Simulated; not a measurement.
## SbAs: strain energy, fitted

SbAs, R-3m, a = 4.099 Å, c = 10.076 Å. The structure is a COD entry; whether it is the stable form wasn't checked. The program: r2SCAN, PAW, 500 eV, Γ-centred 12×12×4 mesh on 6 atoms, Gaussian smearing 0.10 eV; no spin polarisation. Series: equal strain along all axes, cell held, atoms fixed by symmetry; x is the strain in per cent. y is the free energy over the unstrained cell, V0 = 24.438 Å³/atom.

```
x (%) y (meV/atom)
 -6.0             ?
 -4.0         92.76
 -2.0         21.91
  0.0          0.00
  2.0         18.21
  4.0         69.07
  6.0        146.24
```

Fit y = c2 x² + c3 x³ to the other rows, turn c2 into a modulus, and predict the missing energy.

Least squares on the rows shown. y = 5.0871 x² − 0.17308 x³. In eV per unit strain² c2 is 50.87; the stiffness is B for this strain (E = 9/2 B V0 ε², shape held): 2 × 50.87 × 160.2 / (9 × 24.438) = 74 GPa. The unstrained cell keeps some stress along the strain, worth a slope of -0.24 meV/atom per %, which the form leaves out. At x = -6.0 the fit asked for gives 220.52 meV/atom. The run gave 222.79 meV/atom, so the fit is 2.27 meV/atom too low, 1 % of the span of the series, against an rms of 0.70 meV/atom on the fitted rows. The row lies outside the fitted range. With a term in x⁴ added, a fit to the same known rows predicts 226.34 meV/atom, which misses by about as much or more on the other side: the known rows don't fix the higher terms.

Timing: 7 of the runs behind this (r2SCAN single point; inputs of 6 atoms) took 46 to 74 s of wall time each (median 52 s), on one thread of Arm Neoverse V2. Launch command: `dft run input.yaml --threads 1 --pin off --max-ram 2560MiB --backend cpu --events-out ev --progress --plain --runs-dir out`. The hosts were shared, and the program was a development build.
